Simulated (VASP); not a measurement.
# Al7Au8 (a cell with a defect) in VASP: a series of runs, part 2 of 2

VASP 6.6.1.

## 5. Single point, PBE

INCAR

```
SYSTEM = Al7Au8
PREC     = Accurate       ! precision mode
ENCUT    = 520            ! plane-wave cutoff, eV
EDIFF    = 1E-7           ! SCF threshold, eV
ISMEAR   = -1             ! smearing method
SIGMA    = 0.05           ! smearing width, eV
LREAL    = Auto         
LASPH    = .True.         ! aspherical terms in the spheres
NELM     = 80             ! most SCF steps
ALGO     = Normal         ! electronic algorithm
ISIF     = 2              ! what is computed and relaxed
LWAVE    = .False.        ! write WAVECAR
LCHARG   = .False.        ! write CHGCAR
GGA      = PE             ! functional
NBANDS   = 68             ! bands
```

KPOINTS

```
regular mesh
0
Gamma
  2 2 2
  0 0 0
```

POSCAR

```
Al7Au8
1.0
    6.3368230000      0.0000000000      0.0000000000
    0.0000000000      6.5916900000      0.0000000000
   -0.3430700000      0.0000000000      6.2537480000
Al Au
7 8
Direct
    0.3065903903      0.1205097631      0.9207946978
    0.6909143136      0.3923926944      0.0999408675
    0.8303925015      0.1368621704      0.5352735671
    0.1795720329      0.3581847751      0.4273215038
    0.6717196710      0.8531018601      0.0871357464
    0.8140390623      0.6408166950      0.5389467244
    0.2503570169      0.6757590239      0.6758886031
    0.4738707519      0.1196526232      0.3012507060
    0.5307500286      0.3772002324      0.7103914325
   -0.0012159993      0.1056505995      0.1916764155
    0.9983447403      0.3856721114      0.8130233262
    0.4594855429      0.6323323761      0.3135382174
    0.5454421587      0.9120659497      0.6989285465
    0.0194026202      0.6546654955      0.2012095786
    0.9798515882      0.8926634899      0.8148193691
```

Potentials or basis: VASP PAW PBE potentials, release 64 (Al, Au).

Launch:

```sh
$ cat potpaw_PBE.64/Al/POTCAR potpaw_PBE.64/Au/POTCAR > POTCAR
$ mpirun -np 1 vasp_std > vasp.out
```

OUTCAR:

```text
SYSTEM = Al7Au8
   PREC = Accurate
   ENCUT = 520
   EDIFF = 1E-7
   ISMEAR = -1
   LREAL = Auto
   LASPH = .True.
   NELM = 80
   ISIF = 2
   GGA = PE

 ion  position               nearest neighbor table
   1  0.307  0.121  0.921-  13 2.52   8 2.55   9 2.61  15 2.61  10 2.66  11 2.68   5 3.05   2 3.18
                             7 3.32
   2  0.691  0.392  0.100-  12 2.58   9 2.59   8 2.63  11 2.72  14 2.75  10 2.75   5 3.04   1 3.18
                             6 3.26   3 3.28
   3  0.830  0.137  0.535-  10 2.46  15 2.52  11 2.58  13 2.59   8 2.63   9 2.75   4 2.77   6 3.27
                             2 3.28   6 3.32
   4  0.180  0.358  0.427-  10 2.47  14 2.59   8 2.60   7 2.63  12 2.66  11 2.74   3 2.77   9 2.77
                             6 3.08
   5  0.672  0.853  0.087-  12 2.48  13 2.55   8 2.58  14 2.63  15 2.67  10 2.71   2 3.04   1 3.05
                             6 3.24
   6  0.814  0.641  0.539-  14 2.55  15 2.58  12 2.59  11 2.63  13 2.70   9 2.76   7 2.86   4 3.08
                             5 3.24   2 3.26   3 3.27   3 3.32
   7  0.250  0.676  0.676-  15 2.43  13 2.43   4 2.63   9 2.65  11 2.66  12 2.71   6 2.86  14 3.24
                             1 3.32
   8  0.474  0.120  0.301-   1 2.55   5 2.58   4 2.60   3 2.63   2 2.63  13 2.86  10 3.05   9 3.08
                            12 3.21  12 3.38  10 3.43
   9  0.531  0.377  0.710-   2 2.59   1 2.61   7 2.65   3 2.75   6 2.76   4 2.77  11 3.00  12 3.01
                            13 3.07   8 3.08  11 3.47  13 3.53
  10  0.999  0.106  0.192-   3 2.46   4 2.47   1 2.66   5 2.71  15 2.74   2 2.75  14 2.98  11 3.01
                             8 3.05   8 3.43
  11  0.998  0.386  0.813-   3 2.58   6 2.63   7 2.66   1 2.68   2 2.72   4 2.74   9 3.00  10 3.01
                            14 3.01  15 3.25  15 3.34   9 3.47
  12  0.459  0.632  0.314-   5 2.48   2 2.58   6 2.59   4 2.66   7 2.71  14 2.84   9 3.01  13 3.06
                             8 3.21   8 3.38
  13  0.545  0.912  0.699-   7 2.43   1 2.52   5 2.55   3 2.59   6 2.70  15 2.81   8 2.86  12 3.06
                             9 3.07   9 3.53
  14  0.019  0.655  0.201-   6 2.55   4 2.59   5 2.63   2 2.75  12 2.84  15 2.88  10 2.98  11 3.01
                             7 3.24
[... 192 lines left out ...]
  ext. energy  EPLUGINS =         0.00000000
  ---------------------------------------------------
  free energy    TOTEN  =       -56.20020996 eV

  energy without entropy =      -56.16805789  energy(sigma->0) =      -56.18413392

 E-fermi :   8.7082     XC(G=0): -11.2498

 val. band max:        8.6659043515   @ k =   0.0000   0.5000   0.0000
 cond. band min:       8.7822927181   @ k =   0.0000   0.0000   0.5000
 fundamental gap:      0.1163883666
 Fermi energy:         8.7081940215

 k-point     1 :       0.0000    0.0000    0.0000
  band No.  band energies     occupation
      1      -2.1554      2.00000
      2       0.4613      2.00000
      3       0.4922      2.00000
      4       0.6945      2.00000
      5       0.9204      2.00000
      6       1.0390      2.00000
[... 541 lines left out ...]
     65      11.5512      0.00000
     66      11.7168      0.00000
 [bands above 66 left out]

------------------------ aborting loop because EDIFF is reached ----------------------------------------

  FORCE on cell =-STRESS in cart. coord.  units (eV):
  Direction    XX          YY          ZZ          XY          YZ          ZX
  --------------------------------------------------------------------------------------
  -------------------------------------------------------------------------------------
  Total       13.3102148     11.2864222     10.5730896      0.6996966      0.8039069     -3.7743028
  in kB       81.6369779     69.2242323     64.8490722      4.2915250      4.9306888    -23.1493387
  external PRESSURE =      71.9034274 kB  Pullay stress =       0.0000000 kB

 VOLUME and BASIS-vectors are now :
 -----------------------------------------------------------------------------
  energy-cutoff  :      520.00
  volume of cell :      261.22
      direct lattice vectors                 reciprocal lattice vectors
     6.336823000  0.000000000  0.000000000     0.157807785  0.000000000  0.008657067
     0.000000000  6.591690000  0.000000000     0.000000000  0.151706163  0.000000000
    -0.343070000  0.000000000  6.253748000     0.000000000  0.000000000  0.159904109

 POSITION                                       TOTAL-FORCE (eV/Angst)
 -----------------------------------------------------------------------------------
      1.62691      0.79436      5.75842        -0.004066      0.003179     -0.007227
      4.34392      2.58653      0.62501        -0.038916      0.027756      0.016405
      5.07841      0.90215      3.34747         0.006770     -0.029658     -0.064329
      0.99131      2.36104      2.67236        -0.006629      0.042598     -0.038255
      4.22668      5.62338      0.54492        -0.018502     -0.003947     -0.011691
      4.97353      4.22407      3.37044         0.031010      0.025893     -0.010592
      1.35459      4.45439      4.22684         0.088049     -0.109705      0.210166
      2.89948      0.78871      1.88395        -0.018062     -0.010411     -0.015100
      3.11955      2.48639      4.44261         0.043099     -0.042000      0.002021
      6.26336      0.69642      1.19870         0.004263      0.017226     -0.038426
      6.04741      2.54223      5.08444        -0.058756     -0.047955     -0.030043
      2.80411      4.16814      1.96079        -0.018464      0.043387      0.065419
      3.21659      6.01206      4.37092        -0.003410      0.047599     -0.010604
      0.05392      4.31535      1.25831        -0.010655      0.010831     -0.040679
      5.92961      5.88416      5.09567         0.004269      0.025208     -0.027065
 -----------------------------------------------------------------------------------
    total drift:                                0.001942      0.000345     -0.003079

  FREE ENERGIE OF THE ION-ELECTRON SYSTEM (eV)
  ---------------------------------------------------
  free  energy   TOTEN  =       -56.2002099551 eV

  energy  without entropy=      -56.1680578949  energy(sigma->0) =      -56.18413392
```

stdout:

```text
POSCAR found type information on POSCAR AlAu
 POSCAR found :  2 types and      15 ions
 scaLAPACK will be used
 LDA part: xc-table for (Slater+PW92), standard interpolation
 POSCAR, INCAR and KPOINTS ok, starting setup
 FFT: planning ... GRIDC
 FFT: planning ... GRID_SOFT
 FFT: planning ... GRID
 WAVECAR not read
 entering main loop
```

It took 2.4 min on 1 thread of AMD EPYC 9R45 (Zen 5), shared host; peak memory 0.34 GiB.

Results:

* Free energy: -56.2002 eV
* Pressure: 7.2 GPa
* Largest force: 0.253 eV/Å
* Band gap on the k mesh: none (metal or under the smearing width)

Forces on the atoms (eV/Å):
```
Al  -0.004  0.003 -0.007
Al  -0.039  0.028  0.016
Al   0.007 -0.030 -0.064
Al  -0.007  0.043 -0.038
Al  -0.019 -0.004 -0.012
Al   0.031  0.026 -0.011
Al   0.088 -0.110  0.210
Au  -0.018 -0.010 -0.015
Au   0.043 -0.042  0.002
Au   0.004  0.017 -0.038
Au  -0.059 -0.048 -0.030
Au  -0.018  0.043  0.065
Au  -0.003  0.048 -0.011
Au  -0.011  0.011 -0.041
Au   0.004  0.025 -0.027
```

Caveat: the k mesh is coarse (spacing up to 0.50 Å⁻¹), so the values aren't converged. Spin-orbit coupling is left out, which matters for the levels of Au.

## 6. Single point, PBE

INCAR

```
SYSTEM = Al7Au8
PREC = Accurate ; ENCUT = 520
EDIFF = 1E-6 ; ISMEAR = -1
SIGMA = 0.05 ; LREAL = Auto
LASPH = .TRUE. ; NELM = 100
ALGO = Normal ; ISIF = 2
LWAVE = .FALSE. ; LCHARG = .FALSE.
GGA = PE ; NBANDS = 68
```

KPOINTS

```
regular mesh
0
G
  2 2 2
  0 0 0
```

POSCAR

```
Al7Au8
1.0
    6.3368230000      0.0000000000      0.0000000000
    0.0000000000      6.5916900000      0.0000000000
   -0.3430700000      0.0000000000      6.2537480000
Al Au
7 8
Direct
    0.3078724105      0.1212585847      0.9221091096
    0.6883771335      0.3917832908      0.1074184633
    0.8288613582      0.1265284017      0.5243994481
    0.1771176568      0.3674211014      0.4322273619
    0.6736570197      0.8563338082      0.0912708667
    0.8256767200      0.6433372929      0.5346787239
    0.2715407444      0.6526361221      0.7584418176
    0.4672007493      0.1186374056      0.3045922221
    0.5383067309      0.3666448210      0.7122933319
    0.0036780843      0.1070144379      0.1895367386
    0.9895045747      0.3735409280      0.8076233644
    0.4585537518      0.6348584354      0.3244788565
    0.5418931406      0.9086583259      0.7008013435
    0.0187516663      0.6507182528      0.1896872084
    0.9814782760      0.8947465673      0.8094736149
```

Potentials or basis: VASP PAW PBE potentials, release 64 (Al, Au).

Launch:

```sh
$ cat potpaw_PBE.64/Al/POTCAR potpaw_PBE.64/Au/POTCAR > POTCAR
$ mpirun -np 1 vasp_std > vasp.out
```

It took 2.1 min on 1 thread of AMD EPYC 9R45 (Zen 5), shared host; peak memory 0.34 GiB.

It converged, with:

| Item | Value |
| --- | --- |
| Free energy | -56.4139 eV |
| Pressure | 6.5 GPa |
| Largest force | 0.411 eV/Å |
| Band gap on the k mesh | none (metal or under the smearing width) |

Forces on the atoms (eV/Å):
```
Al  -0.002  0.005 -0.023
Al  -0.018  0.019  0.013
Al  -0.011 -0.044 -0.078
Al  -0.023  0.066 -0.003
Al   0.000  0.035  0.001
Al   0.049  0.035 -0.051
Al   0.078 -0.118  0.386
Au  -0.040  0.009 -0.020
Au   0.032 -0.038 -0.018
Au   0.019  0.017 -0.043
Au  -0.058 -0.047 -0.051
Au  -0.005  0.029  0.027
Au  -0.017  0.007 -0.015
Au  -0.005 -0.009 -0.085
Au   0.001  0.034 -0.041
```

Stress tensor (GPa, compression positive):
```
 6.80  0.20 -2.35
 0.20  6.37  0.19
-2.35  0.19  6.33
```

Levels at points of the mesh, in eV from the Fermi level:
```
           k point  band 51  band 52  band 53  band 54  band 55  band 56  band 57  band 58
(0.00, 0.00, 0.00)    -1.84    -1.74    -1.45    -1.17    -1.04    -0.87    -0.56    -0.34
(0.50, 0.00, 0.00)    -1.80    -1.40    -0.95    -0.80    -0.27     0.27     1.15     1.24
(0.00, 0.50, 0.00)    -1.21    -1.16    -0.95    -0.69    -0.57    -0.33     0.03     0.28
(0.50, 0.50, 0.00)    -1.82    -1.59     0.07     0.29     0.61     0.73     0.96     1.25
(0.00, 0.00, 0.50)    -1.67    -1.51    -1.42    -0.94    -0.77    -0.55    -0.03     0.39
(0.50, 0.00, 0.50)    -2.58    -2.43    -0.83    -0.37     0.24     1.35     1.61     2.14
(0.00, 0.50, 0.50)    -2.24    -2.12    -0.59    -0.22     0.15     0.28     1.38     1.59
(0.50, 0.50, 0.50)     0.28     0.41     0.50     0.65     1.06     1.30     1.46     1.54
```

Caveat: the k mesh is coarse (spacing up to 0.50 Å⁻¹), so the values aren't converged. The run has no spin-orbit coupling, so splittings on Au are missing.
